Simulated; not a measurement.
Crystal: TiAs.

```
As Ti
1.0
     3.68019    0.00000    0.00000
    -1.84009    3.18714    0.00000
     0.00000    0.00000    6.02367
As Ti
2 2
Direct
  0.33333 0.66667 0.25000
  0.66667 0.33333 0.75000
  0.00000 0.00000 0.00000
  0.00000 0.00000 0.50000
```

The cell is a database's computed one.

Base run:

```yaml
Program: an electronic-structure code
Functional: PBEsol
Potentials_or_basis: all-electron LAPW, scalar-relativistic
Cutoff: 244 eV (chosen from the basis error)
Basis_error_allowed: 0.002 eV/atom
k_mesh: 8 × 8 × 5
Occupations: fermi-dirac, width 0.05 eV
Spin: no spin polarisation
```

Its results: band gap on the k mesh none (metal or under the smearing width); pressure -3.5 GPa.

Problem. The run is repeated on the same cell with these changes: hubbard terms from none to Ti d U = 8 eV. What comes out?

Solution. Band gap on the k mesh none (metal or under the smearing width); pressure 11.3 GPa.

Caveats: U is the effective U less J, on atomic orbitals that reach past the spheres (some runs); U without spin polarisation on a metal has little footing (some runs); the U is typed as a test and isn't derived for this compound (some runs).

Timing: of two timed runs behind this (inputs of 4 atoms), the shorter took 13 s of wall time and the longer 17 s, on 2 threads of Arm Neoverse V1. Launch command: `dft run input.yaml --threads 2 --pin off --max-ram 8192MiB --backend cpu --events-out ev --progress --plain --runs-dir out`. The hosts were shared with other jobs. The program was a development build.
